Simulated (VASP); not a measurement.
Li3Pd2: work function with PBE

Slab: Li3Pd2, a slab with vacuum.

```xyz
5
Lattice="2.7670 0.0000 0.0000 -1.3835 2.3963 0.0000 0.0000 0.0000 23.2980" Properties=species:S:1:pos:R:3 pbc="T T T"
Li    1.3835    0.7988    7.5000
Li    1.3835    0.7988   11.6490
Li    1.3835    0.7988   15.7980
Pd    0.0000    0.0000    9.5745
Pd    0.0000    0.0000   13.7235
```

The cell isn't the ideal one: the (0 0 1) slab of LiPd, cut from the database cell, not relaxed.

```yaml
Program: VASP 6.6.1
Task: work function
Functional: PBE
Potentials_or_basis: VASP PAW PBE potentials, release 64 (Li_sv, Pd)
Cutoff: 520 eV
k_mesh: 11 × 11 × 1
Occupations: gaussian, width 0.05 eV
Spin: no spin polarisation
Dipole_correction: yes
Further_INCAR_settings: ALGO = Normal; EDIFF = 1e-06
```

The largest force is 0.323 eV/Å, the work function of the upper face is 3.64 eV and the work function of the lower face is 3.64 eV.

Forces on the atoms (eV/Å):
```
Li   0.000  0.000  0.255
Li   0.000  0.000  0.000
Li   0.000  0.000 -0.255
Pd   0.000  0.000 -0.323
Pd   0.000  0.000  0.323
```

Levels at points of the mesh, in eV from the Fermi level:
```tsv
k point	band 13	band 14	band 15	band 16	band 17	band 18
(0.00, 0.00, 0.00)	-1.31	-1.14	-1.14	-1.11	-1.11	-0.23
```

It took 74 s on 1 thread of Intel(R) Xeon(R) Platinum 8259CL CPU @ 2.50GHz (Skylake/Cascade Lake), on a shared host, peak memory 0.31 GiB.

Caveat: the bands computed are all filled at some k points, so no gap is given.
